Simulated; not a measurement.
LaP: convergence with k mesh

Input of the first run (k mesh 3 × 3 × 3); the others differ in this setting and in those tied to it:

File input.yaml:

```yaml
crystal:
  lattice:
    - [0.0, 3.0125, 3.0125]
    - [3.0125, 0.0, 3.0125]
    - [3.0125, 3.0125, 0.0]
  atoms:
    - { symbol: La, position: [0.0, 0.0, 0.0] }
    - { symbol: P, position: [0.5, 0.5, 0.5] }
hamiltonian:
  xc: pbe0
  pseudopotentials: { kind: paw, level: accurate }
kpoints:
  mp_grid: { grid: [3, 3, 3] }
scf:
  occupations: { method: methfessel_paxton, width: 0.1 }
output:
  forces: true
  stress: true
  eigenvalues: true
```

Potentials or basis: built-in PAW earlier set.

The run is started by

```sh
$ dft run input.yaml --threads 2 --pin off --max-ram 5632MiB --backend cpu --events-out ev --progress --plain --runs-dir out
```

Hardware: 2 threads of Arm Neoverse V1 (shared host).

The values tried are 3 × 3 × 3, 4 × 4 × 4, 5 × 5 × 5, 6 × 6 × 6, 7 × 7 × 7, 9 × 9 × 9, loosest first. From which on does the pressure stay within 0.1 GPa of the tightest run that finished?

From 6 × 6 × 6 on.

| k mesh | energy less the tightest run, at zero smearing (meV/atom) | pressure (GPa) | gap on the mesh (eV) | SCF cycles | CPU time (s) | peak memory (GiB) |
| --- | --- | --- | --- | --- | --- | --- |
| 3 × 3 × 3 | 90.76 | 2.30 | 1.141 | 22 | 24 | 0.78 |
| 4 × 4 × 4 | 25.06 | 1.50 | 0.722 | 26 | 93 | 1.4 |
| 5 × 5 × 5 | 7.87 | 1.21 | 0.826 | 25 | 89 | 2.1 |
| 6 × 6 × 6 | 2.12 | 1.08 | 0.663 | 35 | 200 | 3.6 |
| 7 × 7 × 7 | 0.00 | 1.02 | 0.721 | 25 | 250 | 4.7 |
| 9 × 9 × 9 | timed out after 1400 s | - | - | - | - | - |

Not settled before the last step: the energy (to 1 meV/atom), the gap on the mesh (to 0.01 eV). Meshes of other sizes hit other points, so gaps and Fermi surfaces needn't settle smoothly. The tightest run that finished is the yardstick and may itself not be fully converged.

Caveat, for the tightest run too: the magnetic or orbital state may not be the lowest; odd divisions of the mesh miss points on the zone boundary, where band edges often lie, so the gap on the mesh can be too wide; spin-orbit coupling is left out, which moves the levels of the heavy elements; the PAW data sets come from PBE, with cores solved anew for the run's functional, which leaves a small shift of forces and pressure; the thresholds are loose for stress.
